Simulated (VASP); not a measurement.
Crystal: HgI2.

```
CELL_PARAMETERS angstrom
2.36680 -3.70415 0.00000
2.36680 3.70415 0.00000
0.00000 0.00000 13.94300
ATOMIC_POSITIONS crystal
Hg 0.34140 0.65860 0.50390
Hg 0.65860 0.34140 0.00390
I 0.59310 0.40690 0.37110
I 0.40690 0.59310 0.87110
I 0.08940 0.91060 0.63680
I 0.91060 0.08940 0.13680
```

```yaml
Program: VASP 6.6.1
Task: relaxation of cell and atoms
Functional: vdW-DF2
Potentials_or_basis: VASP PAW PBE potentials, release 64 (Hg, I)
Cutoff: 600 eV
k_mesh: 7 × 7 × 2
Occupations: fermi-dirac, width 0.05 eV
Spin: no spin polarisation
```

At the start: pressure 4.2 GPa; volume 40.75 Å³/atom.

Q: How do energy, volume and symmetry change on relaxing?

A: Over 12 steps the energy falls by 71.3 meV/atom and the volume is 46.12 Å³/atom (+13.2 %); space group Cmc2_1 (No. 36, to 0.05 Å).

Step by step:
```
step  energy change (eV)  largest force (eV/Å)  pressure (GPa)  volume (Å³)
   1              0.0000                1.1238            4.16       244.48
   2             -0.3303                0.3857           -1.15       283.65
   3             -0.4081                0.0588            0.09       269.92
   4             -0.4080                0.0693            0.03       270.45
   5             -0.4125                0.0640            0.01       271.43
   6             -0.4214                0.0517           -0.04       274.33
   7             -0.4218                0.0586           -0.09       279.98
   8             -0.4243                0.0487           -0.06       277.27
   9             -0.4254                0.0592            0.07       276.08
  10             -0.4254                0.0606            0.07       276.02
  11             -0.4263                0.0483            0.06       276.19
  12             -0.4277                0.0160            0.00       276.71
```

Final structure:
```yaml
crystal:
  lattice:
    - [2.49605, -3.91170, 0.00000]
    - [2.49605, 3.91170, 0.00000]
    - [0.00000, 0.00000, 14.17003]
  atoms:
    - { symbol: Hg, position: [0.34161, 0.65839, 0.50340] }
    - { symbol: Hg, position: [0.65839, 0.34161, 0.00340] }
    - { symbol: I, position: [0.59511, 0.40489, 0.36792] }
    - { symbol: I, position: [0.40489, 0.59511, 0.86792] }
    - { symbol: I, position: [0.09044, 0.90956, 0.64048] }
    - { symbol: I, position: [0.90956, 0.09044, 0.14048] }
```

Caveat: the PAW data sets were made with another functional, which shifts forces and pressure a little; the volume moved by +13 % from the deposited cell, more than functionals usually miss.

The vdW-DF2 cell relaxation behind this (6 atoms in its input) needed 42 min of wall time on one MPI rank of Intel Xeon 6975P-C (Granite Rapids). Command: `mpirun -np 1 vasp_std > vasp.out`. The host was shared with other jobs, which can slow a run.
